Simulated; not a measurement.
# AlCu (Pm-3m): a series of runs

The runs below take AlCu through single point, relaxation of cell and atoms, with PBE0, PBEsol0.

Everything below comes from runs of the program. Logs are shortened: lines on timing, memory, paths and dates and some standing lists are left out, and cuts for length are marked.

## (1) The structure

It takes space group Pm-3m (No. 221, cubic). Conventional cell: a = 2.998 Å, b = 2.998 Å, c = 2.998 Å, α = 90.00°, β = 90.00°, γ = 90.00°. Around Cu (site symmetry m-3m) lie 8 Al at 2.60 Å. Al (site symmetry m-3m) has 8 Cu at 2.60 Å as nearest neighbours.

The cell comes from a database or a generator and needn't be the stable form of this composition.

## (2) Single point, PBE0

The input, input:

```
crystal:
  lattice:
    - [2.997509, 0.0, 0.0]
    - [0.0, 2.997509, 0.0]
    - [0.0, 0.0, 2.997509]
  atoms:
    - { symbol: Cu, position: [0.5, 0.5, 0.5] }
    - { symbol: Al, position: [0.0, 0.0, 0.0] }
hamiltonian:
  xc: pbe0
  pseudopotentials: { kind: paw }
kpoints:
  mp_grid: { grid: [5, 5, 5] }
scf:
  occupations: { method: fermi_dirac, width: 0.05 }
output:
  forces: true
  stress: true
  eigenvalues: true
  write_density: true
  write_potential: true
  elf: true
  volumetric_format: npy
```

Potentials or basis: built-in PAW.

Output:

```text
Warning: output.stress: scf.convergence.dr2_threshold = 1e-7 eV (the SCF's general default) is looser than the 2e-10 eV advised for a printed stress (1e-10 eV for each atom of the cell: 2). What an SCF threshold leaves in a stress goes as its square root, and in the free energy as the threshold itself, and one threshold admits the most on a small cell: of the crystals measured, under no hybrid functional and no lock of the moments, on runs that ended without the residual-converged pass, on stresses that held no estimate of that error, the worst erred by over 100 MPa in a component at 1e-7 eV an atom and by under 5 at 1e-10. Set scf.convergence.dr2_threshold to 2e-10 eV or tighter. The threshold is an SCF's pass mark: one that does not reach it within its budget of iterations ends unconverged, or closes short of it on a stop that the run arms, and scf.convergence.dr2_threshold's page says what that costs each kind of run
Warning: output.stress: scf.exx.energy_threshold = 1e-6 eV is looser than the 2e-8 eV advised for a stress under a hybrid functional (1e-8 eV for each atom of the cell: 2). Every SCF of the exchange loop can meet its threshold on dr2 while the loop round them stops early: no threshold on dr2 bounds what that leaves in the stress. Set scf.exx.energy_threshold to 2e-8 eV or tighter. The threshold is the loop's pass mark: a loop that does not reach it within its budget of cycles ends unconverged, and scf.exx.energy_threshold's page has the law
GPUs: using 1 of 1 available (devices: 1).
Engine: dft, x86_64-unknown-linux-gnu
Pseudopotentials: kind: paw
Pseudopotential: Cu, paw, valence charge 19, recommended cutoff 420 eV (normal), Cu.paw
Pseudopotential: Al, paw, valence charge 3, recommended cutoff 420 eV (normal), Al.paw
Functional definition: PBE0
  parameter a = 0.25
  parameter kappa = 0.804
  parameter beta = 0.06672455060314922
  exchange = (1 - a)*pbe_x(kappa = kappa, mu = beta*pi^2/3) + a*exact_x
  correlation = pbe_c(beta = beta)
device memory: the entry about to start is reckoned to put 0.4 GiB on a device that reports 74.2 GiB free (of which the cap on the GPU budget leaves the run 18.0 GiB)
GPU FFT provider: cuFFT
GPU libraries: cuBLAS 13.8.2, cuFFT 12.4.0, cuSOLVER 12.3.4
Crystal: 2 atoms, lattice volume = 26.933 Å³
Basis set: ecut = 420 eV, 515 PW (Γ), exchange–correlation on 48×48×48 points (8 copies of the dense FFT grid, shifted against one another)
Bands: 15, of which v1, the nominal top of the filled ones, is band 11 counted from 1 (10 counted from 0)
Symmetry: 48 space group operations
Space group: Pm-3m (ITA 221), of the structure as read, at distance tolerance 3.0e-5 Å
k-points: 10 of 125
Non-local potential: Cu, projectors of the file, l = 0: 3, l = 1: 2, l = 2: 3, l = 3: 1
Non-local potential: Al, projectors of the file, l = 0: 2, l = 1: 2, l = 2: 1
PAW form: soft (Blöchl's): semilocal exchange-correlation on the pseudo side does not see the compensation charge
PAW frozen core: Cu, regenerated for the run's functional, and the local potential with it (the file was generated under x = pbe(κ = 0.804, μ = 0.2195149727645171), c = pbe(β = 0.06672455060314922))
PAW frozen core: Al, regenerated for the run's functional, and the local potential with it (the file was generated under x = pbe(κ = 0.804, μ = 0.2195149727645171), c = pbe(β = 0.06672455060314922))
PAW one-centre angular grid: Cu, 590 points (default); XC on 64 Gauss nodes
PAW one-centre angular grid: Al, 110 points (default); XC on 64 Gauss nodes
Initial density: superposition of atomic densities (neutral atoms: chi_scale 0, normalization atom), corrected by the library's trained network
Initial wavefunctions: pseudopotential atomic-orbital guess
GPU buffer pool allocated for 13824 grid points (all kernels)
GPU transforms: local potential and band sums: pruned to the plane-wave sphere, on 24×24×24
Functional: x = pbe(κ = 0.804, μ = 0.2195149727645171), c = pbe(β = 0.06672455060314922), warm-up for x = 0.75 pbe(κ = 0.804, μ = 0.2195149727645171) + 0.25 exact, c = pbe(β = 0.06672455060314922)
SCF iter   1: F=—  HF=-7162.862769 eV  |F-HF|=—  |Δ(HF+E_count)|=         —  Δρ=2.82e-3  dr2=2.01e-3  ethr=1.77e-3  ⟨swp⟩=6.9  Hψ=679  notcnv=0
preconditioner: auto → none  [insulator: Δε(μ)=0.167 eV  Ē_g=9.729 eV  σ=0.050 eV  W_gap=0.63  n_scr=6 (ndim 8)  ℏωp=26.8 eV  f_vac=0.000  D(μ)=2.14/eV (n_scr^D=26)]
SCF iter   2: F=—  HF=-7162.862523 eV  |F-HF|=—  |Δ(HF+E_count)|=   2.46e-4  Δρ=1.38e-3  dr2=3.42e-4  ethr=9.12e-6  ⟨swp⟩=4.4  Hψ=349  notcnv=0  defer=6
iter 3 solved again at ethr=2.89e-8 eV; its pass at ethr=1.56e-6 eV (dr2=6.36e-6 eV) is discarded
SCF iter   3: F=—  HF=-7162.862511 eV  |F-HF|=—  |Δ(HF+E_count)|=   1.26e-5  Δρ=1.68e-4  dr2=5.64e-6  ethr=2.89e-8  ⟨swp⟩=3.9  Hψ=644  notcnv=0
eigensolver tolerance schedule: the retry pair's looser diagonalisation over-reported the residual by 0.13 of it (diagonalisation noise at 0.13 of the residual, at the tolerance the schedule requests for it); recorded, not acted on — ethr = c·dr2/N_el stays at c = 1.0e-1
SCF iter   4: F=—  HF=-7162.862510 eV  |F-HF|=—  |Δ(HF+E_count)|=   4.20e-7  Δρ=7.08e-5  dr2=7.69e-7  ethr=2.56e-8  ⟨swp⟩=3.0  Hψ=313  notcnv=0
SCF iter   5: F=—  HF=-7162.862510 eV  |F-HF|=—  |Δ(HF+E_count)|=   1.79e-7  Δρ=7.33e-6  dr2=9.88e-9  ethr=3.50e-9  ⟨swp⟩=3.0  Hψ=305  notcnv=0
[... 27 lines left out ...]
Exchange kernel: α = 0.2500, full range, Wigner–Seitz truncation, v(0) = 7698.4603 eV·Å³, q-mesh 5×5×5, nearest image of the exchange supercell L = 14.99 Å, pair-density grid 15×15×15, without the augmentation charges, whose exchange is taken in its separable form by FFT convolution over the k-point mesh (sized by the pseudopotential files, 24×24×24 at the most), smooth part of the exact exchange by density-matrix convolution in up to 1.15 GiB of GPU memory as planned if the GPU has room (build and FFT work areas not counted)
Frozen-core exchange: fock
SCF iter   1: F=—  HF=-7162.393264 eV  |F-HF|=—  |Δ(HF+E_count)|=         —  Δρ=4.64e-3  dr2=3.85e-3  ethr=2.38e-4  ⟨swp⟩=2.0  Hψ=300  notcnv=0
preconditioner: auto → none  [insulator: Δε(μ)=0.485 eV  Ē_g=12.289 eV  σ=0.050 eV  W_gap=0.72  n_scr=6 (ndim 8)  ℏωp=26.8 eV  f_vac=0.000  D(μ)=1.63/eV (n_scr^D=18)]
SCF iter   2: F=—  HF=-7162.392556 eV  |F-HF|=—  |Δ(HF+E_count)|=   7.08e-4  Δρ=1.14e-3  dr2=3.33e-4  ethr=1.66e-5  ⟨swp⟩=2.4  Hψ=264  notcnv=0
SCF iter   3: F=—  HF=-7162.392532 eV  |F-HF|=—  |Δ(HF+E_count)|=   2.34e-5  Δρ=2.68e-4  dr2=9.48e-5  ethr=1.01e-6  ⟨swp⟩=3.1  Hψ=320  notcnv=0
SCF iter   4: F=—  HF=-7162.392531 eV  |F-HF|=—  |Δ(HF+E_count)|=   8.17e-7  Δρ=4.89e-5  dr2=8.84e-5  ethr=4.56e-8  ⟨swp⟩=3.3  Hψ=311  notcnv=0
SCF iter   5: F=-7162.392844 eV  HF=-7162.392897 eV  |F-HF|=5.30e-5  |Δ(HF+E_count)|=   3.65e-4  Δρ=6.69e-4  dr2=7.67e-5  ethr=2.13e-9  ⟨swp⟩=5.1  Hψ=621  notcnv=0
SCF 3 stopped early in 5 iterations: F = -7162.392844 eV  dr2 = 7.67e-5
hybrid outer 2: dexx = +4.617e-4 eV, tail = 1.92e-4 eV, Δε = 6.52e-2 eV (about 1.40e-2 eV left of the loop's levels)
GPU FFT provider: cuFFT
GPU libraries: cuBLAS 13.8.2, cuFFT 12.4.0, cuSOLVER 12.3.4
GPU buffer pool allocated for 13824 grid points (all kernels)
GPU transforms: local potential and band sums: pruned to the plane-wave sphere, on 24×24×24
Exchange kernel: α = 0.2500, full range, Wigner–Seitz truncation, v(0) = 7698.4603 eV·Å³, q-mesh 5×5×5, nearest image of the exchange supercell L = 14.99 Å, pair-density grid 15×15×15, without the augmentation charges, whose exchange is taken in its separable form by FFT convolution over the k-point mesh (sized by the pseudopotential files, 24×24×24 at the most), smooth part of the exact exchange by density-matrix convolution in up to 1.15 GiB of GPU memory as planned if the GPU has room (build and FFT work areas not counted)
Frozen-core exchange: fock
SCF iter   1: F=—  HF=-7162.392847 eV  |F-HF|=—  |Δ(HF+E_count)|=         —  Δρ=3.71e-4  dr2=2.41e-5  ethr=4.37e-6  ⟨swp⟩=2.0  Hψ=300  notcnv=0
preconditioner: auto → none  [insulator: Δε(μ)=0.473 eV  Ē_g=12.252 eV  σ=0.050 eV  W_gap=0.72  n_scr=6 (ndim 8)  ℏωp=26.8 eV  f_vac=0.000  D(μ)=1.62/eV (n_scr^D=18)]
SCF iter   2: F=—  HF=-7162.392844 eV  |F-HF|=—  |Δ(HF+E_count)|=   2.79e-6  Δρ=7.50e-6  dr2=3.47e-6  ethr=9.47e-8  ⟨swp⟩=3.0  Hψ=300  notcnv=0
SCF iter   3: F=—  HF=-7162.392900 eV  |F-HF|=—  |Δ(HF+E_count)|=   5.55e-5  Δρ=8.90e-5  dr2=1.91e-6  ethr=3.56e-11  ⟨swp⟩=5.0  Hψ=636  notcnv=0
SCF iter   4: F=—  HF=-7162.392899 eV  |F-HF|=—  |Δ(HF+E_count)|=   4.74e-7  Δρ=6.92e-6  dr2=8.55e-8  ethr=3.56e-11  ⟨swp⟩=5.0  Hψ=583  notcnv=0
SCF iter   5: F=—  HF=-7162.392899 eV  |F-HF|=—  |Δ(HF+E_count)|=  9.32e-10  Δρ=7.32e-7  dr2=7.92e-8  ethr=2.66e-11  ⟨swp⟩=3.0  Hψ=296  notcnv=0
SCF iter   6: F=—  HF=-7162.392900 eV  |F-HF|=—  |Δ(HF+E_count)|=   3.70e-7  Δρ=4.53e-6  dr2=1.58e-8  ethr=1.31e-12 (applied; sched 1.00e-12)  ⟨swp⟩=5.0  Hψ=490  notcnv=0
SCF iter   7: F=-7162.392900 eV  HF=-7162.392900 eV  |F-HF|=1.48e-10  |Δ(HF+E_count)|=   3.71e-9  Δρ=1.39e-6  dr2=7.15e-9  ethr=1.14e-12 (applied; sched 1.00e-12)  ⟨swp⟩=4.5  Hψ=440  notcnv=0
SCF 4 converged in 7 iterations: F = -7162.392900 eV  dr2 = 7.15e-9
  Residual-converged pass: ⟨swp⟩=1.6  Hψ=164  notcnv=0  max |occ|·‖R‖ = 2.1e-6 eV (tolerance 2.4e-6 eV)  dr2=7.15e-9  dr2_onsite=9.20e-11  max |Δocc| = 1.6e-15
hybrid outer 3: dexx = +3.784e-6 eV, tail = 2.42e-8 eV, Δε = 1.09e-2 eV (about 2.03e-4 eV left of the loop's levels)
hybrid SCF converged: 3 outer / 18 inner (+6 warm-up), last move |dexx| = 3.78e-6 eV, tail = 2.42e-8 eV
Stability not checked: this state was not tested for a lower state beside it, because the functional holds exact exchange (a hybrid, or Hartree-Fock), whose exchange loop this test does not read (fock_operator; see scf.lower_state_search)
Free energy (F): -7162.392900 eV
Frozen-core exchange: fock
Harris-Foulkes:  -7162.392900 eV  (|F-HF|=1.48e-10)
Internal energy: -7162.380799 eV  (E = F + TS)
E sigma→0 (E₀):  -7162.386849 eV
Entropy (-TS):   -0.012101 eV (-6.050 meV/atom)
Fermi energy:    12.933351 eV
--- Per-component energies (eV) ---
  E_band       = -496.377238
  E_kinetic    = 324.870141
  E_local      = -5241.930376  (includes V_loc(G=0)·N_el)
  E_nonlocal   = 408.066132
  E_hartree    = 2354.324913
  E_xc         = -100.357432
  E_vxc        = -112.286450  (∫ρ·V_xc dr)
  E_exx        = -121.343981  (= α·E_x^exact, valence–valence)
  E_paw        = -2044.592939  (= ΣΔE_a)
  E_vpaw       = -341.057702  (= ΣTr[D̂ρ^β])
  E_aug_tail   = 0.000320  (compensation charges beyond the density's cutoff)
  E_ewald      = -2741.138471
  E_core_change = -0.279107  (= ΣΔE_core)
  E_smearing   = -0.012101  (= −TS)
  E_closure    = 0.000000  (closes the sum)
  Σ components = -7162.392900   (vs F -7162.392900, Δ=-9.09e-13)
--- Forces (eV/Å), atoms counted from 1 ---
  atom   1  Cu     0.00000000     0.00000000    -0.00000000
  atom   2  Al     0.00000000     0.00000000     0.00000000
  max |Σ_I F_I| component: 7.78e-29 eV/Å
--- Stress (GPa, compression-positive) ---
        2.722737       0.000000       0.000000
        0.000000       2.722737       0.000000
        0.000000       0.000000       2.722737
  P = ⅓ Tr σ = 2.7227 GPa (27.227 kbar)
--- Band table (eV; the first three rows and the last of 10) ---
  k-point 0: bands = ["-107.3176", "-63.0782", "-63.0782", "-63.0782", "-0.3794", "6.2182", "6.2182", "7.4434", "7.4434", "7.4434", "17.7563", "17.7563", "17.7563", "20.2142", "20.2142"]
  k-point 1: bands = ["-107.3175", "-63.0810", "-63.0779", "-63.0779", "0.3676", "6.2543", "6.3112", "7.2668", "7.2668", "7.4609", "12.7553", "18.6633", "18.6633", "20.4924", "22.9981"]
  k-point 2: bands = ["-107.3171", "-63.0854", "-63.0774", "-63.0774", "2.5379", "5.4153", "6.4631", "7.0033", "7.0033", "7.4891", "8.7219", "20.9748", "20.9748", "21.0387", "24.3874"]
  k-point 9: bands = ["-107.3162", "-63.0853", "-63.0853", "-63.0850", "5.5410", "5.9812", "5.9812", "7.5372", "7.5372", "10.0467", "13.5370", "13.5370", "15.2716", "17.4582", "17.4582"]
```

Wall time 8.8 s (1 × NVIDIA H100 80GB HBM3 with 2 threads of AMD EPYC 7R13 (Zen 3), shared host); peak memory 1.6 GiB.

What came out:

| Property | Result |
| --- | --- |
| Free energy | -7162.3929 eV |
| Pressure | 2.7 GPa |
| Band gap on the k mesh | none (metal or under the smearing width) |

Caveat: the k mesh is coarse (spacing up to 0.42 Å⁻¹), so the values aren't converged, least of all with exact exchange; the PAW data sets come from PBE, with cores solved anew for the run's functional, which leaves a small shift of forces and pressure; the thresholds are loose for stress.

(Part 1 of 2 ends here.)
